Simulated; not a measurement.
A crystal relaxed with r2SCAN in a plane-wave code has space group P3m1 (No. 156) and a = 3.261 Å, c = 5.129 Å.

```json
{"atom": "Xx", "site": "1b", "x": "0.3333", "y": "0.6667", "z": "0.4968"}
{"atom": "Zn", "site": "1c", "x": "0.6667", "y": "0.3333", "z": "0.0029"}
{"atom": "O", "site": "1b", "x": "0.3333", "y": "0.6667", "z": "0.8835"}
{"atom": "O", "site": "1c", "x": "0.6667", "y": "0.3333", "z": "0.3888"}
```

With r2SCAN the gap is 2.31 eV and direct, at Γ. The HSE06 gap is direct at Γ: 3.54 eV. PBE gives a direct gap of 1.82 eV at Γ. Meshes: r2SCAN 12×12×6, HSE06 6×6×4, PBE 12×12×6. r2SCAN's ε∞ is 3.4 along all three axes, to this precision.

Question: Which element is Xx?
A. Be
B. Cd
C. Sr
D. Mg

Answer: D. Xx is Mg: MgZnO2 (P3m1) from a database of computed structures. Mg has 4 O at 1.96–1.98 Å; Zn has 4 O at 1.98 Å; O has 3 Zn at 1.98 Å and 1 Mg at 1.98 Å; O has 3 Mg at 1.96 Å and 1 Zn at 1.98 Å.

No spin polarisation and no zero-point or thermal motion.

The meshes of the hybrids are coarse, so their gaps aren't converged to the digits shown.

Cost: 8 timed runs behind this (inputs of 4 atoms) took 6.1 s to 3.9 min of wall time each (median 23 s), on 2 threads of Arm Neoverse V2. Among them: PBE band structure, 7.2 s; PBE relaxation, 13 s; r2SCAN relaxation, 32 s; HSE06 single point, 50 s. Each time covers all that its run computed. The hosts were shared, and the program was a development build.
